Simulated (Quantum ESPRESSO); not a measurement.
# NiO (Fm-3m) in Quantum ESPRESSO: a series of runs, part 2 of 3

Quantum ESPRESSO 7.5.

## 3. Band structure, LDA, collinear spin, ferromagnetic start

Contents of pw.in:

```
&CONTROL
  calculation = 'scf'
  prefix = 'pwscf'
  outdir = './tmp'
  pseudo_dir = './pseudo'
  tprnfor = .true.
  tstress = .true.
  disk_io = 'low'
/
&SYSTEM
  ibrav = 0
  nat = 2
  ntyp = 2
  ecutwfc = 98
  nbnd = 22
  occupations = 'smearing'
  smearing = 'fd'
  degauss = 0.00367493
  nspin = 2
  starting_magnetization(1) = 0.0556
  starting_magnetization(2) = 0
/
&ELECTRONS
  conv_thr = 4d-10
  electron_maxstep = 120
  mixing_beta = 0.3
/
ATOMIC_SPECIES
Ni    58.6934 Ni.upf
O     15.9990 O.upf
CELL_PARAMETERS bohr
   0.0000000000    3.9417828252    3.9417828252
   3.9417828252    0.0000000000    3.9417828252
   3.9417828252    3.9417828252    0.0000000000
ATOMIC_POSITIONS bohr
Ni     0.0000000000    0.0000000000    0.0000000000
O      3.9417828252    3.9417828252    3.9417828252
K_POINTS automatic
11 11 11 0 0 0
```

Contents of pp_density.in:

```
&INPUTPP
  prefix = 'pwscf'
  outdir = './tmp'
  filplot = 'density.dat'
  plot_num = 0
/
&PLOT
  nfile = 1
  filepp(1) = 'density.dat'
  iflag = 3
  output_format = 6
  fileout = 'density.cube'
/
```

Contents of pp_potential.in:

```
&INPUTPP
  prefix = 'pwscf'
  outdir = './tmp'
  filplot = 'potential.dat'
  plot_num = 11
/
&PLOT
  nfile = 1
  filepp(1) = 'potential.dat'
  iflag = 3
  output_format = 6
  fileout = 'potential.cube'
/
```

Contents of pp_spin.in:

```
&INPUTPP
  prefix = 'pwscf'
  outdir = './tmp'
  filplot = 'spin.dat'
  plot_num = 6
/
&PLOT
  nfile = 1
  filepp(1) = 'spin.dat'
  iflag = 3
  output_format = 6
  fileout = 'spin.cube'
/
```

Contents of pp_elf.in:

```
&INPUTPP
  prefix = 'pwscf'
  outdir = './tmp'
  filplot = 'elf.dat'
  plot_num = 8
/
&PLOT
  nfile = 1
  filepp(1) = 'elf.dat'
  iflag = 3
  output_format = 6
  fileout = 'elf.cube'
/
```

Contents of bands.in:

```
&CONTROL
  calculation = 'bands'
  prefix = 'pwscf'
  outdir = './tmp'
  pseudo_dir = './pseudo'
  disk_io = 'low'
  verbosity = 'high'
/
&SYSTEM
  ibrav = 0
  nat = 2
  ntyp = 2
  ecutwfc = 98
  nbnd = 22
  occupations = 'smearing'
  smearing = 'fd'
  degauss = 0.00367493
  nspin = 2
  starting_magnetization(1) = 0.0556
  starting_magnetization(2) = 0
/
&ELECTRONS
  conv_thr = 1d-08
  electron_maxstep = 120
  mixing_beta = 0.3
  diago_full_acc = .true.
/
ATOMIC_SPECIES
Ni    58.6934 Ni.upf
O     15.9990 O.upf
CELL_PARAMETERS bohr
   0.0000000000    3.9417828252    3.9417828252
   3.9417828252    0.0000000000    3.9417828252
   3.9417828252    3.9417828252    0.0000000000
ATOMIC_POSITIONS bohr
Ni     0.0000000000    0.0000000000    0.0000000000
O      3.9417828252    3.9417828252    3.9417828252
K_POINTS crystal
60
 0.0000000000  0.0000000000  0.0000000000 1
 0.0625000000  0.0000000000  0.0625000000 1
 0.1250000000  0.0000000000  0.1250000000 1
 0.1875000000  0.0000000000  0.1875000000 1
 0.2500000000  0.0000000000  0.2500000000 1
 0.3125000000  0.0000000000  0.3125000000 1
 0.3750000000  0.0000000000  0.3750000000 1
 0.4375000000  0.0000000000  0.4375000000 1
 0.5000000000  0.0000000000  0.5000000000 1
 0.5000000000  0.0625000000  0.5625000000 1
 0.5000000000  0.1250000000  0.6250000000 1
 0.5000000000  0.1875000000  0.6875000000 1
 0.5000000000  0.2500000000  0.7500000000 1
 0.4375000000  0.3125000000  0.7500000000 1
 0.3750000000  0.3750000000  0.7500000000 1
 0.3375000000  0.3375000000  0.6750000000 1
 0.3000000000  0.3000000000  0.6000000000 1
 0.2625000000  0.2625000000  0.5250000000 1
 0.2250000000  0.2250000000  0.4500000000 1
 0.1875000000  0.1875000000  0.3750000000 1
 0.1500000000  0.1500000000  0.3000000000 1
 0.1125000000  0.1125000000  0.2250000000 1
 0.0750000000  0.0750000000  0.1500000000 1
 0.0375000000  0.0375000000  0.0750000000 1
 0.0000000000  0.0000000000  0.0000000000 1
 0.0625000000  0.0625000000  0.0625000000 1
 0.1250000000  0.1250000000  0.1250000000 1
 0.1875000000  0.1875000000  0.1875000000 1
 0.2500000000  0.2500000000  0.2500000000 1
 0.3125000000  0.3125000000  0.3125000000 1
 0.3750000000  0.3750000000  0.3750000000 1
 0.4375000000  0.4375000000  0.4375000000 1
 0.5000000000  0.5000000000  0.5000000000 1
 0.5250000000  0.4500000000  0.5250000000 1
 0.5500000000  0.4000000000  0.5500000000 1
 0.5750000000  0.3500000000  0.5750000000 1
 0.6000000000  0.3000000000  0.6000000000 1
 0.6250000000  0.2500000000  0.6250000000 1
 0.5833333333  0.2500000000  0.6666666667 1
 0.5416666667  0.2500000000  0.7083333333 1
 0.5000000000  0.2500000000  0.7500000000 1
 0.5000000000  0.2857142857  0.7142857143 1
 0.5000000000  0.3214285714  0.6785714286 1
 0.5000000000  0.3571428571  0.6428571429 1
 0.5000000000  0.3928571429  0.6071428571 1
 0.5000000000  0.4285714286  0.5714285714 1
 0.5000000000  0.4642857143  0.5357142857 1
 0.5000000000  0.5000000000  0.5000000000 1
 0.4821428571  0.4821428571  0.5357142857 1
 0.4642857143  0.4642857143  0.5714285714 1
 0.4464285714  0.4464285714  0.6071428571 1
 0.4285714286  0.4285714286  0.6428571429 1
 0.4107142857  0.4107142857  0.6785714286 1
 0.3928571429  0.3928571429  0.7142857143 1
 0.3750000000  0.3750000000  0.7500000000 1
 0.6250000000  0.2500000000  0.6250000000 1
 0.5937500000  0.1875000000  0.5937500000 1
 0.5625000000  0.1250000000  0.5625000000 1
 0.5312500000  0.0625000000  0.5312500000 1
 0.5000000000  0.0000000000  0.5000000000 1
```

Potentials or basis: PseudoDojo 0.4.1 SR LDA standard.

Run with:

```bash
$ OMP_NUM_THREADS=1 pw.x -in pw.in > pw.out
$ OMP_NUM_THREADS=1 pp.x -in pp_density.in > pp_density.out
$ OMP_NUM_THREADS=1 pp.x -in pp_potential.in > pp_potential.out
$ OMP_NUM_THREADS=1 pp.x -in pp_spin.in > pp_spin.out
$ OMP_NUM_THREADS=1 pp.x -in pp_elf.in > pp_elf.out
$ OMP_NUM_THREADS=1 pw.x -in bands.in > bands.out
```

pw.out:

```text
This program is part of the open-source Quantum ESPRESSO suite
     for quantum simulation of materials; please cite
         "P. Giannozzi et al., J. Phys.:Condens. Matter 21 395502 (2009);
         "P. Giannozzi et al., J. Phys.:Condens. Matter 29 465901 (2017);
         "P. Giannozzi et al., J. Chem. Phys. 152 154105 (2020);
     in publications or presentations arising from this work. More details at

     Message from routine setup:
     using ibrav=0 with symmetry is DISCOURAGED, use correct ibrav instead

     G-vector sticks info
     --------------------
     sticks:   dense  smooth     PW     G-vecs:    dense   smooth      PW
     Sum         847     847    253                16145    16145    2733

     Using Slab Decomposition

     bravais-lattice index     =            0
     lattice parameter (alat)  =       5.5745  a.u.
     unit-cell volume          =     122.4921 (a.u.)^3
     number of atoms/cell      =            2
     number of atomic types    =            2
[... 295 lines left out ...]
     Magnetic moment per site  (integrated on atomic sphere of radius R)
     atom   1 (R=0.292)  charge= 15.7257  magn=  0.2717
     atom   2 (R=0.292)  charge=  5.5912  magn=  0.0435

     End of self-consistent calculation

     Number of k-points >= 100: set verbosity='high' to print the bands.

     the Fermi energy is    14.1881 ev

!    total energy              =    -368.25726115 Ry
     estimated scf accuracy    <          2.1E-12 Ry
     smearing contrib. (-TS)   =      -0.00099077 Ry
     internal energy E=F+TS    =    -368.25627039 Ry

     The total energy is F=E-TS. E is the sum of the following terms:
     one-electron contribution =    -186.78270267 Ry
     hartree contribution      =     108.23185003 Ry
     xc contribution           =     -50.48211025 Ry
     ewald contribution        =    -239.22330750 Ry

     total magnetization       =     0.33 Bohr mag/cell
     absolute magnetization    =     0.33 Bohr mag/cell

     convergence has been achieved in  16 iterations

     Forces acting on atoms (cartesian axes, Ry/au):

     atom    1 type  1   force =    -0.00000000    0.00000000   -0.00000000
     atom    2 type  2   force =    -0.00000000    0.00000000    0.00000000

     Total force =     0.000000     Total SCF correction =     0.000000

     Computing stress (Cartesian axis) and pressure

          total   stress  (Ry/bohr**3)                   (kbar)     P=     -203.58
  -0.00138390   0.00000000   0.00000000         -203.58        0.00        0.00
   0.00000000  -0.00138390   0.00000000            0.00     -203.58        0.00
   0.00000000   0.00000000  -0.00138390            0.00        0.00     -203.58

=------------------------------------------------------------------------------=
   JOB DONE.
=------------------------------------------------------------------------------=
```

pp_density.out:

```text
This program is part of the open-source Quantum ESPRESSO suite
     for quantum simulation of materials; please cite
         "P. Giannozzi et al., J. Phys.:Condens. Matter 21 395502 (2009);
         "P. Giannozzi et al., J. Phys.:Condens. Matter 29 465901 (2017);
         "P. Giannozzi et al., J. Chem. Phys. 152 154105 (2020);
     in publications or presentations arising from this work. More details at

     IMPORTANT: XC functional enforced from input :
     Exchange-correlation= PW
                           (   1   4   0   0   0   0   0)
     Any further DFT definition will be discarded
     Please, verify this is what you really want

     G-vector sticks info
     --------------------
     sticks:   dense  smooth     PW     G-vecs:    dense   smooth      PW
     Sum         847     847    253                16145    16145    2733

     Using Slab Decomposition

     Calling punch_plot, plot_num =   0
     Writing data to file  density.dat
     Reading data from file  density.dat

     Writing data to be plotted to file density.cube
     Plot Type: 3D                     Output format: Gaussian cube

=------------------------------------------------------------------------------=
   JOB DONE.
=------------------------------------------------------------------------------=
```

It took 2.8 min on 1 thread of Arm Neoverse V1, shared host; peak memory 0.12 GiB.

Results:

```yaml
Free_energy: -5010.3953 eV
Pressure: -20.4 GPa
Band_gap_on_the_k_mesh: none (metal or under the smearing width)
Net_moment: 0.33 μB per cell
Absolute_moment: 0.33 μB per cell
Site_moments: Ni +0.27; O +0.04 μB
Valence_electrons_inside_the_program's_atomic_spheres: Ni 15.73; O 5.59
```

Levels at the corners of the path, in eV from the Fermi level:
Spin up:
```tsv
point	band 11	band 12	band 13	band 14	band 15	band 16
Γ	-1.84	-1.81	-1.81	1.72	17.82	19.02
X	-0.86	-0.73	-0.73	6.31	10.47	12.47
W	-0.99	-0.73	-0.16	8.59	10.68	10.68
K	-0.68	-0.67	-0.15	7.92	10.40	10.45
Γ	-1.84	-1.81	-1.81	1.72	17.82	19.02
L	-0.63	1.13	1.13	5.66	9.97	14.08
U	-0.68	-0.67	-0.15	7.92	10.40	10.45
W	-0.99	-0.73	-0.16	8.59	10.68	10.68
L	-0.63	1.13	1.13	5.66	9.97	14.08
K	-0.68	-0.67	-0.15	7.92	10.40	10.45
U	-0.68	-0.67	-0.15	7.92	10.40	10.45
X	-0.86	-0.73	-0.73	6.31	10.47	12.47
```
Spin down:
```tsv
point	band 9	band 10	band 11	band 12	band 13	band 14	band 15	band 16
Γ	-1.65	-1.65	-1.65	-1.42	-1.42	1.78	17.82	19.08
X	-2.66	-1.02	-0.51	-0.51	-0.46	6.39	10.53	12.55
W	-0.95	-0.95	-0.59	-0.51	0.20	8.67	10.74	10.74
K	-1.56	-0.65	-0.48	-0.29	0.20	7.99	10.47	10.52
Γ	-1.65	-1.65	-1.65	-1.42	-1.42	1.78	17.82	19.08
L	-0.79	-0.79	-0.43	1.44	1.44	5.70	10.06	14.13
U	-1.56	-0.65	-0.48	-0.29	0.20	7.99	10.47	10.52
W	-0.95	-0.95	-0.59	-0.51	0.20	8.67	10.74	10.74
L	-0.79	-0.79	-0.43	1.44	1.44	5.70	10.06	14.13
K	-1.56	-0.65	-0.48	-0.29	0.20	7.99	10.47	10.52
U	-1.56	-0.65	-0.48	-0.29	0.20	7.99	10.47	10.52
X	-2.66	-1.02	-0.51	-0.51	-0.46	6.39	10.53	12.55
```

Caveat: so large a pressure means that the cell lies far from this level's equilibrium, or that cutoff or potentials fall short; semilocal functionals often make such compounds metallic where correlation or magnetic order opens a gap, which also shifts bond lengths.

## 4. Band structure, PBEsol, collinear spin, ferromagnetic start

Edit pw.in of step 3 so:

```diff
@@ -30,9 +30,9 @@
 O     15.9990 O.upf
-CELL_PARAMETERS bohr
-   0.0000000000    3.9417828252    3.9417828252
-   3.9417828252    0.0000000000    3.9417828252
-   3.9417828252    3.9417828252    0.0000000000
-ATOMIC_POSITIONS bohr
+CELL_PARAMETERS angstrom
+   0.0000000000    2.0859016414    2.0859016414
+   2.0859016414    0.0000000000    2.0859016414
+   2.0859016414    2.0859016414    0.0000000000
+ATOMIC_POSITIONS angstrom
 Ni     0.0000000000    0.0000000000    0.0000000000
-O      3.9417828252    3.9417828252    3.9417828252
+O      2.0859016414    2.0859016414    2.0859016414
 K_POINTS automatic
```

pp_density.in is that of step 3.

pp_potential.in is that of step 3.

pp_spin.in is that of step 3.

pp_elf.in is that of step 3.

Edit bands.in of step 3 so:

```diff
@@ -30,9 +30,9 @@
 O     15.9990 O.upf
-CELL_PARAMETERS bohr
-   0.0000000000    3.9417828252    3.9417828252
-   3.9417828252    0.0000000000    3.9417828252
-   3.9417828252    3.9417828252    0.0000000000
-ATOMIC_POSITIONS bohr
+CELL_PARAMETERS angstrom
+   0.0000000000    2.0859016414    2.0859016414
+   2.0859016414    0.0000000000    2.0859016414
+   2.0859016414    2.0859016414    0.0000000000
+ATOMIC_POSITIONS angstrom
 Ni     0.0000000000    0.0000000000    0.0000000000
-O      3.9417828252    3.9417828252    3.9417828252
+O      2.0859016414    2.0859016414    2.0859016414
 K_POINTS crystal
```

Potentials or basis: PseudoDojo 0.4.1 SR PBEsol standard.

Run with:

```bash
$ OMP_NUM_THREADS=1 pw.x -in pw.in > pw.out
$ OMP_NUM_THREADS=1 pp.x -in pp_density.in > pp_density.out
$ OMP_NUM_THREADS=1 pp.x -in pp_potential.in > pp_potential.out
$ OMP_NUM_THREADS=1 pp.x -in pp_spin.in > pp_spin.out
$ OMP_NUM_THREADS=1 pp.x -in pp_elf.in > pp_elf.out
$ OMP_NUM_THREADS=1 pw.x -in bands.in > bands.out
```

pw.out:

```text
This program is part of the open-source Quantum ESPRESSO suite
     for quantum simulation of materials; please cite
         "P. Giannozzi et al., J. Phys.:Condens. Matter 21 395502 (2009);
         "P. Giannozzi et al., J. Phys.:Condens. Matter 29 465901 (2017);
         "P. Giannozzi et al., J. Chem. Phys. 152 154105 (2020);
     in publications or presentations arising from this work. More details at

     Message from routine setup:
     using ibrav=0 with symmetry is DISCOURAGED, use correct ibrav instead

     G-vector sticks info
     --------------------
     sticks:   dense  smooth     PW     G-vecs:    dense   smooth      PW
     Sum         847     847    253                16145    16145    2733

     Using Slab Decomposition

     bravais-lattice index     =            0
     lattice parameter (alat)  =       5.5745  a.u.
     unit-cell volume          =     122.4921 (a.u.)^3
     number of atoms/cell      =            2
     number of atomic types    =            2
[... 485 lines left out ...]
     Magnetic moment per site  (integrated on atomic sphere of radius R)
     atom   1 (R=0.292)  charge= 15.7217  magn=  0.0000
     atom   2 (R=0.292)  charge=  5.5998  magn=  0.0000

     End of self-consistent calculation

     Number of k-points >= 100: set verbosity='high' to print the bands.

     the Fermi energy is    14.4872 ev

!    total energy              =    -368.17961067 Ry
     estimated scf accuracy    <          3.6E-11 Ry
     smearing contrib. (-TS)   =      -0.00133985 Ry
     internal energy E=F+TS    =    -368.17827082 Ry

     The total energy is F=E-TS. E is the sum of the following terms:
     one-electron contribution =    -186.69585655 Ry
     hartree contribution      =     108.36814765 Ry
     xc contribution           =     -50.62725442 Ry
     ewald contribution        =    -239.22330751 Ry

     total magnetization       =     0.00 Bohr mag/cell
     absolute magnetization    =     0.00 Bohr mag/cell

     convergence has been achieved in  35 iterations

     Forces acting on atoms (cartesian axes, Ry/au):

     atom    1 type  1   force =     0.00000000    0.00000000   -0.00000000
     atom    2 type  2   force =    -0.00000000    0.00000000    0.00000000

     Total force =     0.000000     Total SCF correction =     0.000000

     Computing stress (Cartesian axis) and pressure

          total   stress  (Ry/bohr**3)                   (kbar)     P=     -123.01
  -0.00083624   0.00000000   0.00000000         -123.01        0.00        0.00
   0.00000000  -0.00083624   0.00000000            0.00     -123.01        0.00
   0.00000000   0.00000000  -0.00083624            0.00        0.00     -123.01

=------------------------------------------------------------------------------=
   JOB DONE.
=------------------------------------------------------------------------------=
```

pp_density.out:

```text
This program is part of the open-source Quantum ESPRESSO suite
     for quantum simulation of materials; please cite
         "P. Giannozzi et al., J. Phys.:Condens. Matter 21 395502 (2009);
         "P. Giannozzi et al., J. Phys.:Condens. Matter 29 465901 (2017);
         "P. Giannozzi et al., J. Chem. Phys. 152 154105 (2020);
     in publications or presentations arising from this work. More details at

     IMPORTANT: XC functional enforced from input :
     Exchange-correlation= PBESOL
                           (   1   4  10   8   0   0   0)
     Any further DFT definition will be discarded
     Please, verify this is what you really want

     G-vector sticks info
     --------------------
     sticks:   dense  smooth     PW     G-vecs:    dense   smooth      PW
     Sum         847     847    253                16145    16145    2733

     Using Slab Decomposition

     Calling punch_plot, plot_num =   0
     Writing data to file  density.dat
     Reading data from file  density.dat

     Writing data to be plotted to file density.cube
     Plot Type: 3D                     Output format: Gaussian cube

=------------------------------------------------------------------------------=
   JOB DONE.
=------------------------------------------------------------------------------=
```

pp_potential.out:

```text
This program is part of the open-source Quantum ESPRESSO suite
     for quantum simulation of materials; please cite
         "P. Giannozzi et al., J. Phys.:Condens. Matter 21 395502 (2009);
         "P. Giannozzi et al., J. Phys.:Condens. Matter 29 465901 (2017);
         "P. Giannozzi et al., J. Chem. Phys. 152 154105 (2020);
     in publications or presentations arising from this work. More details at

     IMPORTANT: XC functional enforced from input :
     Exchange-correlation= PBESOL
                           (   1   4  10   8   0   0   0)
     Any further DFT definition will be discarded
     Please, verify this is what you really want

     G-vector sticks info
     --------------------
     sticks:   dense  smooth     PW     G-vecs:    dense   smooth      PW
     Sum         847     847    253                16145    16145    2733

     Using Slab Decomposition

     Calling punch_plot, plot_num =  11
     Writing data to file  potential.dat
     Reading data from file  potential.dat

     Writing data to be plotted to file potential.cube
     Plot Type: 3D                     Output format: Gaussian cube

=------------------------------------------------------------------------------=
   JOB DONE.
=------------------------------------------------------------------------------=
```

It took 5.1 min on 1 thread of Arm Neoverse V1, shared host; peak memory 0.12 GiB.

Results:

* Free energy: -5009.3388 eV
* Pressure: -12.3 GPa
* Band gap on the k mesh: none (metal or under the smearing width)
* Net moment: 0.00 μB per cell
* Absolute moment: 0.00 μB per cell
* Valence electrons inside the program's atomic spheres: Ni 15.72; O 5.60

Levels at the corners of the path, in eV from the Fermi level:
Spin up:
```
point  band 10  band 11  band 12  band 13  band 14  band 15
    Γ    -1.75    -1.75    -1.58    -1.58     1.64    17.68
    X    -1.18    -0.64    -0.63    -0.63     6.40    10.49
    W    -1.06    -0.77    -0.63     0.04     8.70    10.67
    K    -0.77    -0.59    -0.47     0.04     8.01    10.39
    Γ    -1.75    -1.75    -1.58    -1.58     1.64    17.68
    L    -0.91    -0.55     1.29     1.29     5.58    10.05
    U    -0.77    -0.59    -0.47     0.04     8.01    10.39
    W    -1.06    -0.77    -0.63     0.04     8.70    10.67
    L    -0.91    -0.55     1.29     1.29     5.58    10.05
    K    -0.77    -0.59    -0.47     0.04     8.01    10.39
    U    -0.77    -0.59    -0.47     0.04     8.01    10.39
    X    -1.18    -0.64    -0.63    -0.63     6.40    10.49
```
Spin down:
| point | band 9 | band 10 | band 11 | band 12 | band 13 | band 14 | band 15 | band 16 |
| --- | --- | --- | --- | --- | --- | --- | --- | --- |
| Γ | -1.75 | -1.75 | -1.75 | -1.58 | -1.58 | 1.64 | 17.68 | 18.99 |
| X | -2.76 | -1.18 | -0.64 | -0.63 | -0.63 | 6.40 | 10.49 | 12.40 |
| W | -1.06 | -1.06 | -0.77 | -0.63 | 0.04 | 8.70 | 10.67 | 10.67 |
| K | -1.67 | -0.77 | -0.59 | -0.47 | 0.04 | 8.01 | 10.39 | 10.46 |
| Γ | -1.75 | -1.75 | -1.75 | -1.58 | -1.58 | 1.64 | 17.68 | 18.99 |
| L | -0.91 | -0.91 | -0.55 | 1.29 | 1.29 | 5.58 | 10.05 | 14.14 |
| U | -1.67 | -0.77 | -0.59 | -0.47 | 0.04 | 8.01 | 10.39 | 10.46 |
| W | -1.06 | -1.06 | -0.77 | -0.63 | 0.04 | 8.70 | 10.67 | 10.67 |
| L | -0.91 | -0.91 | -0.55 | 1.29 | 1.29 | 5.58 | 10.05 | 14.14 |
| K | -1.67 | -0.77 | -0.59 | -0.47 | 0.04 | 8.01 | 10.39 | 10.46 |
| U | -1.67 | -0.77 | -0.59 | -0.47 | 0.04 | 8.01 | 10.39 | 10.46 |
| X | -2.76 | -1.18 | -0.64 | -0.63 | -0.63 | 6.40 | 10.49 | 12.40 |

Caveat: semilocal functionals often make such compounds metallic where correlation or magnetic order opens a gap, which also shifts bond lengths.

(Continued in part 3 of 3.)
